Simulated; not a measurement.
# SnS (Cmcm): settings compared

Aim: see how the results for SnS move with the level of theory and the settings. Levels: PBEsol, LDA, r2SCAN. Tasks: elastic constants, band structure.

Program: an electronic-structure code. These are calculated values, not measurements. Logs are shortened: lines on timing, memory, paths and dates and some standing lists are left out, and cuts for length are marked.

### 1 Starting point

Symmetry: Cmcm, No. 63, orthorhombic system. The conventional cell has a = 4.148 Å, b = 11.480 Å, c = 4.177 Å, α = 90.00°, β = 90.00°, γ = 90.00°. Around Sn (site symmetry m2m) lie 5 S at 2.63 to 2.96 Å. S (site symmetry m2m) is surrounded by 5 Sn at 2.63 to 2.96 Å.

Measurements of this composition are mostly on another form, of space group No. 62.

### 2 Elastic constants, PBEsol

The input, input.yaml:

```yaml
crystal:
  lattice:
    - [2.074, -5.74, 0.0]
    - [2.074, 5.74, 0.0]
    - [0.0, 0.0, 4.177]
  atoms:
    - { symbol: Sn, position: [0.12, 0.88, 0.75] }
    - { symbol: Sn, position: [0.88, 0.12, 0.25] }
    - { symbol: S, position: [0.349, 0.651, 0.75] }
    - { symbol: S, position: [0.651, 0.349, 0.25] }
hamiltonian:
  xc: pbesol
  pseudopotentials: { kind: paw }
kpoints:
  mp_grid: { grid: [5, 5, 5] }
scf:
  occupations: { method: fixed }
output:
  forces: true
  stress: true
elastic:
  mode: clamped_ion
  stencil: two_point
```

Potentials or basis: built-in PAW.

Launch:

```console
$ dft run input.yaml --threads 2 --pin off --max-ram 5632MiB --backend cpu --events-out ev --progress --plain --runs-dir out
```

Output:

```text
Warning: RAYON_NUM_THREADS=2 ignored (pool sized by the plan → 2); use --threads N
Engine: dft, x86_64-unknown-linux-gnu
Pseudopotentials: kind: paw
Pseudopotential: Sn, paw, valence charge 14, recommended cutoff 420 eV (normal), Sn.paw
Pseudopotential: S, paw, valence charge 6, recommended cutoff 420 eV (normal), S.paw
Functional definition: PBEsol
  exchange = pbesol_x
  correlation = pbesol_c
Crystal: 4 atoms, lattice volume = 99.452 Å³
Basis set: ecut = 420 eV, 1941 PW (Γ), exchange–correlation on 90×90×60 points (8 copies of the dense FFT grid, shifted against one another)
Bands: 24, of which v1, the nominal top of the filled ones, is band 20 counted from 1 (19 counted from 0)
Symmetry: 8 space group operations
Space group: Cmcm (ITA 63), of the structure as read, at distance tolerance 4.6e-5 Å
k-points: 27 of 125
Non-local potential: Sn, projectors of the file, l = 0: 2, l = 1: 2, l = 2: 2, l = 3: 2
Non-local potential: S, projectors of the file, l = 0: 2, l = 1: 2, l = 2: 2
PAW form: soft (Blöchl's): semilocal exchange-correlation on the pseudo side does not see the compensation charge
PAW frozen core: Sn, regenerated for the run's functional, and the local potential with it (the file was generated under x = pbe(κ = 0.804, μ = 0.2195149727645171), c = pbe(β = 0.06672455060314922))
PAW frozen core: S, regenerated for the run's functional, and the local potential with it (the file was generated under x = pbe(κ = 0.804, μ = 0.2195149727645171), c = pbe(β = 0.06672455060314922))
PAW one-centre angular grid: Sn, 590 points (default); XC on 64 Gauss nodes
PAW one-centre angular grid: S, 110 points (default); XC on 64 Gauss nodes
Initial density: superposition of atomic densities (neutral atoms: chi_scale 0, normalization atom), corrected by the library's trained network
Initial wavefunctions: pseudopotential atomic-orbital guess
Functional: x = pbesol(κ = 0.804, μ = 0.12345679012345678), c = pbesol(β = 0.046)
SCF iter   1: F=—  HF=-13671.141834 eV  |F-HF|=—  |Δ(HF+E_count)|=         —  Δρ=5.11e-3  dr2=4.97e-2  ethr=1.77e-3  ⟨swp⟩=5.0  Hψ=2593  notcnv=0  defer=46
preconditioner: auto → Resta (q_TF=auto, 2.344 Å⁻¹)  ε∞=3.2  [insulator: Δε(μ)=0.899 eV  Ē_g=15.922 eV  n_scr=26 (ndim 8)  ℏωp=23.5 eV  f_vac=0.000  ε∞_Penn≈3.2]
SCF iter   2: F=—  HF=-13671.127267 eV  |F-HF|=—  |Δ(HF+E_count)|=   1.46e-2  Δρ=1.43e-3  dr2=2.13e-3  ethr=1.24e-4  ⟨swp⟩=2.1  Hψ=1028  notcnv=0  defer=54
SCF iter   3: F=—  HF=-13671.126797 eV  |F-HF|=—  |Δ(HF+E_count)|=   4.70e-4  Δρ=5.69e-4  dr2=2.91e-4  ethr=5.31e-6  ⟨swp⟩=2.0  Hψ=1242  notcnv=0  defer=54
SCF iter   4: F=—  HF=-13671.126839 eV  |F-HF|=—  |Δ(HF+E_count)|=   4.13e-5  Δρ=1.87e-4  dr2=3.34e-5  ethr=7.28e-7  ⟨swp⟩=1.0  Hψ=648  notcnv=0  defer=44
SCF iter   5: F=—  HF=-13671.126823 eV  |F-HF|=—  |Δ(HF+E_count)|=   1.58e-5  Δρ=2.33e-5  dr2=4.70e-7  ethr=8.34e-8  ⟨swp⟩=2.3  Hψ=913  notcnv=0  defer=6
SCF iter   6: F=—  HF=-13671.126820 eV  |F-HF|=—  |Δ(HF+E_count)|=   3.04e-6  Δρ=5.14e-6  dr2=4.10e-8  ethr=1.18e-9  ⟨swp⟩=2.0  Hψ=918  notcnv=0
[... 164 lines left out ...]
--- Band table (eV; the first three rows and the last of 27) ---
  k-point 0: bands = ["-13.5171", "-13.5154", "-13.4955", "-13.4915", "-13.4900", "-13.4739", "-13.4501", "-13.4475", "-13.4425", "-13.4045", "-5.6878", "-3.9777", "1.8356", "2.0953", "3.2483", "4.2465", "4.6859", "5.5325", "6.0157", "7.1735", "11.4503", "11.5757", "11.7358", "12.0715"]
  k-point 1: bands = ["-13.5140", "-13.5096", "-13.4991", "-13.4948", "-13.4909", "-13.4645", "-13.4492", "-13.4476", "-13.4416", "-13.4115", "-5.4753", "-4.0183", "1.1880", "1.9091", "3.0838", "4.7618", "4.9544", "5.7452", "6.4380", "6.9192", "10.5734", "10.6492", "11.1042", "11.9988"]
  k-point 2: bands = ["-13.5088", "-13.5067", "-13.5040", "-13.5024", "-13.4759", "-13.4582", "-13.4463", "-13.4435", "-13.4412", "-13.4275", "-4.9186", "-4.3097", "0.6652", "1.0863", "3.6747", "4.6518", "5.6217", "6.0444", "7.0377", "7.2035", "9.2242", "9.2407", "9.6063", "10.1924"]
  k-point 26: bands = ["-13.5107", "-13.5043", "-13.5026", "-13.4982", "-13.4805", "-13.4706", "-13.4498", "-13.4404", "-13.4319", "-13.4232", "-4.7839", "-4.3566", "-0.0163", "0.6390", "5.3174", "5.3888", "5.8940", "6.1112", "6.5548", "7.3118", "8.7650", "10.0079", "10.0435", "10.6712"]
--- Elastic constants: 6 strain directions × 2 members + reference (group order 8) ---
  dense FFT box of the reference and of every strained cell: 45×45×30
  strains applied: 11, 22, 33, 23, 13, 12; error gains: componentwise 1.00 (the most a stress slope's error grows in a printed constant), spectral 1.00 (1 for all six strains in a standard setting)
  C = ∂σ_k/∂η_j (tension-positive GPa; Voigt order 11 22 33 23 13 12):
        80.637     17.361     29.458      0.000      0.000      0.000
        18.752    120.453     20.789      0.000      0.000      0.000
        29.374     19.309     76.018      0.000      0.000      0.000
         0.000      0.000      0.000     24.493      0.000      0.000
         0.000      0.000      0.000      0.000     42.313      0.000
         0.000      0.000      0.000      0.000      0.000     23.942
  reference stress σ⁰ (GPa):      4.760      3.368      4.844     -0.000     -0.000     -0.000
  C* (energy form; C + prestress term) asymmetry max|C*_kj − C*_jk| = 3.472e-3 GPa — a small one proves nothing (zero by symmetry where the batch's group is 432, −43m or m−3m); a large one is finite-difference/SCF noise where every solve meets its electron count
  moduli (Voigt/Reuss/Hill, GPa): K = 45.79/44.96/45.38   G = 32.12/29.47/30.80   E = 75.35   ν = 0.223
  mechanically stable: yes (min eigenvalue of sym C = 23.94 GPa)
  strain η (Voigt 11):  stress-route row diagonal C_11 = 80.64 GPa, energy-path curvature d²(F+E_count+ΔE)/dδ²/Ω₀ = 80.68 GPa
         δ    σ_11 (GPa)             F (eV)   n_scf  n_hpsi   n_pw
    -2.000e-3       4.5982      -13671.1326283       8   12439   1951
     2.000e-3       4.9208      -13671.1208094       6   10507   1958
  strain η (Voigt 22):  stress-route row diagonal C_22 = 120.45 GPa, energy-path curvature d²(F+E_count+ΔE)/dδ²/Ω₀ = 120.44 GPa
         δ    σ_22 (GPa)             F (eV)   n_scf  n_hpsi   n_pw
    -2.000e-3       3.1239      -13671.1308603       9   13692   1950
     2.000e-3       3.6057      -13671.1224971       6    9731   1958
  strain η (Voigt 33):  stress-route row diagonal C_33 = 76.02 GPa, energy-path curvature d²(F+E_count+ΔE)/dδ²/Ω₀ = 75.97 GPa
         δ    σ_33 (GPa)             F (eV)   n_scf  n_hpsi   n_pw
    -2.000e-3       4.6910      -13671.1327349       8   12425   1950
     2.000e-3       4.9951      -13671.1207080       6   10165   1958
  strain η (Voigt 23):  stress-route row diagonal C_44 = 24.49 GPa, energy-path curvature d²(F+E_count+ΔE)/dδ²/Ω₀ = 22.44 GPa
         δ    σ_23 (GPa)             F (eV)   n_scf  n_hpsi   n_pw
    -2.000e-3      -0.0490      -13671.1267913       8   17776   1955
     2.000e-3       0.0490      -13671.1267913       5   14470   1955
  strain η (Voigt 13):  stress-route row diagonal C_55 = 42.31 GPa, energy-path curvature d²(F+E_count+ΔE)/dδ²/Ω₀ = 39.90 GPa
         δ    σ_13 (GPa)             F (eV)   n_scf  n_hpsi   n_pw
    -2.000e-3      -0.0846      -13671.1267694       7   17283   1955
     2.000e-3       0.0846      -13671.1267694       5   14206   1955
  strain η (Voigt 12):  stress-route row diagonal C_66 = 23.94 GPa, energy-path curvature d²(F+E_count+ΔE)/dδ²/Ω₀ = 21.90 GPa
         δ    σ_12 (GPa)             F (eV)   n_scf  n_hpsi   n_pw
    -2.000e-3      -0.0479      -13671.1267917       8   17822   1954
     2.000e-3       0.0479      -13671.1267917       5   14185   1954
```

elastic.tsv:

```text
[... 16 lines left out ...]
6	0.0000000000e0	0.0000000000e0	0.0000000000e0	0.0000000000e0	0.0000000000e0	2.3942354416e1	0.0000000000e0	0.0000000000e0	0.0000000000e0	0.0000000000e0	0.0000000000e0	2.3942354416e1	0.0000000000e0	0.0000000000e0	0.0000000000e0	0.0000000000e0	0.0000000000e0	1.8364912635e-3
```

elastic_members.tsv:

```text
# convention: tension-positive GPa; Voigt order 11 22 33 23 13 12; engineering shear strains; stresses and constants hold the Pulay correction, whose part of sigma0, of c and of each member's stress the lines and columns named pulay_correction_..._gpa give (of c_energy it is that of c and, on the columns of strains 1 to 3, that of sigma0; of a layer's constants it is that of c in the plane, times a tenth of its plane spacing in ang); where a line pulay_correction_withheld stands none holds it
[... 45 lines left out ...]
5	2.0000000000e-3	4.7603577062e0	3.3674089721e0	4.8439703302e0	5.2112501619e-17	2.7793334197e-16	4.7884752731e-2	-1.3671126792e4	-1.3671126792e4	5	14185	1954	nan	nan	0.0000000000e0	-2.6076869938e-2	-2.8716848542e-2	-2.6212618222e-2	-1.6963704954e-20	-3.3927409908e-20	3.6728531100e-6	4.4680038373e-6	0.0000000000e0
```

Run time: 78 s. Hardware: 2 threads of AMD EPYC (Zen 3), shared host; peak memory 0.46 GiB.

Results:

- Free energy: -13671.1268 eV
- Pressure: -4.3 GPa
- Largest force: 0.484 eV/Å
- Band gap on the k mesh: 0.94 eV, indirect (least direct gap 1.24 eV)
- Voigt bulk modulus: 46 GPa

Forces in eV/Å, atoms in the order of the input:
```
Sn   0.000 -0.484  0.000
Sn   0.000  0.484  0.000
S    0.000  0.100  0.000
S    0.000 -0.100  0.000
```

Elastic tensor in Voigt notation (GPa, ions clamped, in the Cartesian axes of the cell as first typed):
```
 81  17  29   0   0   0
 19 120  21   0   0   0
 29  19  76   0   0   0
  0   0   0  24   0   0
  0   0   0   0  42   0
  0   0   0   0   0  24
```

Caveat: the cell is more than 3 GPa from zero pressure, which shifts response properties; odd divisions of the mesh miss points on the zone boundary, where band edges often lie, so the gap on the mesh can be too wide; spin-orbit coupling is left out, which moves the levels of the heavy elements; the cell was measured hot, at 905 K; the PAW data sets come from PBE, with cores solved anew for the run's functional, which leaves a small shift of forces and pressure. A k mesh can miss the band edges.

(Continued in part 2 of 2.)
